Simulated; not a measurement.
Ti3AlC2: Coordination and Ti-49 quadrupole coupling

Cell: a COD entry, ions relaxed with PBE at fixed cell.

```cif
data_Ti3AlC2
_symmetry_space_group_name_H-M 'P6_3/mmc'
_symmetry_Int_Tables_number 194
_cell_length_a 3.0720
_cell_length_b 3.0720
_cell_length_c 18.7300
_cell_angle_alpha 90.000
_cell_angle_beta 90.000
_cell_angle_gamma 120.000
loop_
_atom_site_label
_atom_site_type_symbol
_atom_site_symmetry_multiplicity
_atom_site_Wyckoff_symbol
_atom_site_fract_x
_atom_site_fract_y
_atom_site_fract_z
Ti1 Ti 2 a 0.0000 0.0000 0.0000
Ti3 Ti 4 f 0.3333 0.6667 0.1267
Al Al 2 b 0.0000 0.0000 0.2500
C C 4 f 0.3333 0.6667 0.5693
```

One atom of each set is listed.

Computed with an electronic-structure code: DFT, PBE, plane waves and PAW, scalar-relativistic, 420 eV cutoff, Γ-centred 12×12×2 k-points, Fermi–Dirac smearing 0.05 eV.

Q(Ti-49) = 247.0 mb.

(1) Order the Ti environments from the weakest to the strongest quadrupole coupling.
A. Ti3: 3 C at 2.07 Å
B. Ti1: 6 C at 2.20 Å

## Answers

(1) B (2.34 MHz, η = 0.00), A (17.3 MHz, η = 0.00).

An axis of threefold or higher order runs through Ti1 and Ti3, so V_zz lies along it and η is zero.

With no gap above 0.1 eV, as in a metal, the gradients converge slowly in k; expect changes of a tenth or more on a denser mesh.

Run time: the run behind this (12 atoms in its input) needed 50 s on one thread of Intel Xeon Platinum 8488C (Sapphire Rapids). Launch command: `dft run input.yaml --threads 1 --pin off --max-ram 2560MiB --backend cpu --events-out ev --progress --plain --runs-dir out`. The host was shared, and the program was a development build.
